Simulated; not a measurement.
Two structures of NaF were relaxed with r2SCAN in a PAW code, without spin polarisation or spin-orbit coupling; one or both may be hypothetical.

- Fm-3m: the symmetry is Fm-3m (No. 225, cubic); a = 4.594 Å in the conventional setting, 12.12 Å³ an atom. Na has 6 F at 2.30 Å; F has 6 Na at 2.30 Å.
- CsCl type (Pm-3m): the symmetry is Pm-3m (No. 221, cubic); a = 2.793 Å in the conventional setting, 10.90 Å³ an atom. Na is surrounded by 8 F at 2.42 Å; F is surrounded by 8 Na at 2.42 Å.

The second lies 143 meV an atom above the first.

**Question.** Which of the two does pressure favour?

**Answer.** The denser one, CsCl type (Pm-3m): its volume is smaller by 12.12 − 10.90 = 1.22 Å³ an atom (10.1 %), so its enthalpy H = E + PV rises more slowly.

**Question.** Estimate the pressure at which their enthalpies meet, taking both as rigid.

**Answer.** P ≈ ΔE/ΔV = 143 meV/1.22 Å³ = 117.2 meV/Å³, and 1 meV/Å³ is 0.16022 GPa: P ≈ 18.8 GPa. It is an estimate: the open phase usually compresses more, which shrinks ΔV and raises the pressure, and barriers, vibrations and other phases are left out.

**Question.** What does the energy difference amount to in temperature?

**Answer.** ΔE/k_B = 143/0.08617 = 1660 K, or 5.5 times k_B T at 300 K (a scale, not a transition temperature); as a molar quantity, 13.8 kJ per mole of atoms.

Cost: 10 timed runs behind this (inputs of 2 atoms) took 1.4 to 32 s of wall time each (median 5.2 s), on 2 threads of Intel Xeon at 2.5 GHz (Skylake/Cascade Lake), where recorded. Of these: r2SCAN single point (2 runs), 2.3 to 8.8 s each; r2SCAN relaxation (2 runs), 6 to 21 s each. Each time covers all that its run computed. Some hosts were shared with other jobs. The program was a development build.
